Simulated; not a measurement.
**Relaxation of Si13O23**

Computed with DFT PBE, scalar-relativistic, plane waves, PAW. Settings: 420 eV cutoff, 2×2×2 k-mesh, shifted by half a step, Gaussian smearing of 0.01 eV, no spin polarisation.

What was changed: Si on a O site (Wyckoff letter c), charge -2, atoms relaxed at the host's cell.

In a supercell of 36 atoms the defect feels its periodic images.

Spin polarisation was left out.

Command:

```bash
dft run input.yaml --threads 4 --pin off --max-ram 10240MiB --backend cpu --events-out ev --progress --plain --runs-dir out
```

Input:

```yaml
crystal:
  lattice:
    - [5.0184321724, 0.0, 5.5095000252]
    - [5.0184321724, 0.0, -5.5095000252]
    - [0.0, 8.6921794969, 0.0]
  atoms:
    - { symbol: Si, position: [0.542885548, 0.2220448421, 0.2378877048] }
    - { symbol: Si, position: [0.040608077, 0.7205116046, 0.2206689013] }
    - { symbol: Si, position: [0.8118050471, 0.4350164374, 0.7456379376] }
    - { symbol: Si, position: [0.2848389855, 0.9850120334, 0.7332573742] }
    - { symbol: Si, position: [0.6220073288, 0.6486644226, 0.2505723368] }
    - { symbol: Si, position: [0.1257405391, 0.1278522927, 0.2553928961] }
    - { symbol: Si, position: [0.8638543451, 0.8629991996, 0.7553801181] }
    - { symbol: Si, position: [0.4101723002, 0.391136327, 0.7906069265] }
    - { symbol: Si, position: [0.3507667694, 0.6733461273, 0.5186400309] }
    - { symbol: Si, position: [0.813292671, 0.1337374943, 0.4949587794] }
    - { symbol: Si, position: [0.558731682, 0.914152664, -0.0018673402] }
    - { symbol: Si, position: [0.0902624562, 0.4110829602, 0.0004342805] }
    - { symbol: Si, position: [0.1053834734, 0.5282089387, 0.4102657673] }
    - { symbol: O, position: [0.6544324328, 0.1245715532, 0.3686164907] }
    - { symbol: O, position: [0.3950333492, 0.9096163988, 0.8764104139] }
    - { symbol: O, position: [0.9703486274, 0.3590554689, 0.8472238059] }
    - { symbol: O, position: [0.5426797377, 0.679725983, 0.4206799874] }
    - { symbol: O, position: [0.0060438378, 0.1086501184, 0.4134012891] }
    - { symbol: O, position: [0.750051382, 0.8932683243, 0.9114189733] }
    - { symbol: O, position: [0.3015895574, 0.4062802225, 0.9523922824] }
    - { symbol: O, position: [0.1309239975, 0.9278888679, 0.1815672279] }
    - { symbol: O, position: [0.6168510197, 0.432339358, 0.2138889779] }
    - { symbol: O, position: [0.3379460085, 0.2007083579, 0.7083336233] }
    - { symbol: O, position: [0.85208757, 0.6495908497, 0.7140526591] }
    - { symbol: O, position: [0.5095480933, 0.747536536, 0.1170165938] }
    - { symbol: O, position: [0.0368071407, 0.2532316833, 0.126479281] }
    - { symbol: O, position: [0.7734491308, 0.9682938026, 0.6157062877] }
    - { symbol: O, position: [0.3928733228, 0.5620437632, 0.6803631643] }
    - { symbol: O, position: [0.3332334652, 0.2054762103, 0.2906708023] }
    - { symbol: O, position: [0.822818755, 0.7490857954, 0.2401504442] }
    - { symbol: O, position: [0.6223359298, 0.3929894993, 0.8376657039] }
    - { symbol: O, position: [0.0715488711, 0.946035547, 0.7760033255] }
    - { symbol: O, position: [0.5723530796, 0.1107724178, 0.0806801009] }
    - { symbol: O, position: [0.0504428468, 0.612203909, 0.0516014044] }
    - { symbol: O, position: [0.7984936005, 0.3222930956, 0.5862819676] }
    - { symbol: O, position: [0.3377590216, 0.8845768941, 0.5775594801] }
  host:
    lattice:
      - [5.0184321724, 0.0, 0.0]
      - [-2.5092160862, 4.3460897484, 0.0]
      - [0.0, 0.0, 5.5095000252]
    atoms:
      - { symbol: Si, position: [0.0, 0.4764209227, 0.3333333333] }
      - { symbol: Si, position: [0.5235790773, 0.5235790773, 0.0] }
      - { symbol: Si, position: [0.4764209227, 0.0, 0.6666666667] }
      - { symbol: O, position: [0.1583703035, 0.7439649985, 0.5389839566] }
      - { symbol: O, position: [0.585594695, 0.8416296965, 0.8723172899] }
      - { symbol: O, position: [0.2560350015, 0.414405305, 0.2056506233] }
      - { symbol: O, position: [0.414405305, 0.2560350015, 0.7943493767] }
      - { symbol: O, position: [0.8416296965, 0.585594695, 0.1276827101] }
      - { symbol: O, position: [0.7439649985, 0.1583703035, 0.4610160434] }
total_charge: -2
basis:
  ecutwfc: 420
  xc_grid: 2
kpoints:
  mp_grid: { grid: [2, 2, 2], shift: [0.5, 0.5, 0.5] }
hamiltonian:
  xc: pbe
scf:
  occupations: { method: gaussian, width: 0.01 }
output:
  forces: true
  stress: false
  eigenvalues: true
  charged_corrections:
    defect_position: [0.16268588, 0.62370192, 0.3719825]
    epsilon: [[4.5616, 0.0, 0.0], [0.0, 4.5616, 0.0], [0.0, 0.0, 4.791]]
  write_density: true
  write_potential: true
  elf: true
  volumetric_format: npy
relax:
  adjacent_minimum: "off"
  f_tol: 0.025
  max_steps: 45
```

F is the free energy.

Steps:

```
step F − F(1) (eV) largest force component (eV/Å)
   1         0.0000                           1.993
   2        -0.1767                           1.115
   3        -0.3033                           0.269
   4        -0.3174                           0.212
   5        -0.3076                           0.238
   6        -0.3372                           0.064
   7        -0.3390                           0.028
   8        -0.3393                           0.037
   9        -0.3401                           0.008
```

Relaxed structure:

```xyz
36
Lattice="5.0184 0.0000 5.5095 5.0184 0.0000 -5.5095 0.0000 8.6922 0.0000" Properties=species:S:1:pos:R:3 pbc="T T T"
Si    3.8774    2.0628    1.7773
Si    3.8143    2.0067   -3.7284
Si    6.2046    6.5258    2.0786
Si    6.3600    6.3350   -3.8462
Si    6.4007    2.1590   -0.1717
Si    1.3093    2.2536    0.0103
Si    8.6399    6.5420    0.0155
Si    3.9987    6.8408    0.0826
Si    5.0937    4.4431   -1.7950
Si    4.7729    4.3043    3.7783
Si    7.4159   -0.0364   -1.9736
Si    2.5311    0.0492   -1.7915
Si    3.1561    3.6360   -2.3900
O     3.9899    3.1625    2.9583
O     6.5718    7.6140   -2.8696
O     6.6405    7.4261    3.3466
O     6.1822    3.6285   -0.7905
O     0.6206    3.6399   -0.5319
O     8.3094    7.8835   -0.8492
O     3.5657    8.2460   -0.6256
O     5.3249    1.6382   -4.3728
O     5.2849    1.8405    1.0016
O     2.6504    6.1449    0.7000
O     7.4246    6.3027    1.0470
O     6.3176    0.9669   -1.3164
O     1.4564    1.0879   -1.1344
O     8.7181    5.3010   -1.0267
O     4.8271    5.8621   -0.8765
O     2.7126    2.5546    0.7779
O     7.9083    2.0065    0.3660
O     5.0009    7.2964    1.2917
O     5.0598    6.7081   -4.7647
O     3.4524    0.6944    2.5395
O     3.3203    0.4710   -3.1297
O     5.5548    5.1595    2.6451
O     6.1959    5.0099   -2.9605
```

The run converged. Time: 2 min on 4 threads of Arm Neoverse V2, with other jobs on the host, peak memory 1.4 GiB.